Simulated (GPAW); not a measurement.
The system is TiP.

```
Ti P
1.0
     4.23391    0.00000    0.00000
    -2.11696    3.66667    0.00000
     0.00000    0.00000    4.87092
Ti P
2 2
Direct
  0.33333 0.66667 0.25000
  0.66667 0.33333 0.75000
  0.66667 0.33333 0.25000
  0.33333 0.66667 0.75000
```

The cell comes from a database or a generator and needn't be the stable form of this composition.

Base run:

```yaml
Program: GPAW 26.7.0
Functional: PBEsol
Potentials_or_basis: PAW data sets generated in the run's folder for this functional
Cutoff: 600 eV
Basis: pw
k_mesh: 6 × 6 × 5
Occupations: fermi-dirac, width 0.05 eV
Spin: no spin polarisation
Hubbard_terms: Ti d U = 4 eV
```

Its results: pressure -0.4 GPa.

**Question.** The run is repeated on the same cell with these changes: hubbard terms from Ti d U = 4 eV to Ti d U = 3 eV. What comes out?

**Answer.** Pressure -1.2 GPa.

Caveats: U without spin polarisation on a metal has little footing; the U is typed as a test and isn't derived for this compound.

Not every run made on this cell is shown here.

Cost: of two timed runs behind this (PBEsol+U band structure; inputs of 4 atoms), the shorter took 2.1 min of wall time and the longer 2.2 min, on one thread of Arm Neoverse V2. The hosts were shared, so the times are rough.
